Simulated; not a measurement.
## LaSiPt: Si interstitial

All numbers are calculated (PBEsol, no spin polarisation, no spin-orbit coupling; PAW set soft_2, 420 eV, k-mesh 3×3×3), not measured.

The relaxed host crystal (no gap at this level of theory):

```
La Pt Si
1.0
    -2.11569    2.11569    7.23643
     2.11569   -2.11569    7.23643
     2.11569    2.11569   -7.23643
La Pt Si
2 2 2
Direct
  0.07939 0.07939 0.00000
  0.82939 0.32939 0.50000
  0.66777 0.66777 0.00000
  0.41777 0.91777 0.50000
  0.49984 0.49984 0.00000
  0.24984 0.74984 0.50000
```

Supercell of 30 atoms, rows of the matrix [[-2,1,-1],[-1,-2,-3],[1,0,2]] times the cell vectors; Si interstitial at (0.625, 0.125, 0.500) in fractions of the cell above. Atoms are relaxed at the host's cell, from a start shaken by 0.05 Å near the defect.

Task: How does the lattice relax around the defect?

Result: Distances from the added Si (Å), by shell of the perfect crystal:

| shell | perfect crystal | relaxed, charge 0 |
| --- | --- | --- |
| 2 Pt | 2.20 | 2.33 |
| 2 La | 2.22 | 2.71 |
| 2 Si | 2.79 | 2.57 |
| 1 La | 2.96 | 3.31 |

| charge | gap of the cell on the mesh (eV) |
| --- | --- |
| 0 | 0.00 |

Formation energy of the neutral defect: 1.66 eV, taking atoms from and to the elements' standard states (no corrections for gases), so it belongs to those chemical potentials alone.

Caveats: small supercell, so energies and levels can be off by tenths of an eV; one random start near the defect, so other minima are possible.

Wall-clock times, where recorded: PBEsol single point (30 atoms), 23 s; PBEsol cell relaxation (6 atoms), 51 s; PBEsol relaxation (31 atoms), 9.1 min. They ran on 8 threads of Arm Neoverse V1. Launch command: `dft run input.yaml --threads 8 --pin off --max-ram 14336MiB --backend cpu --events-out ev --progress --plain --runs-dir out`. Each time covers all that its run computed. The machines were shared, so the times are rough. The program was a development build.
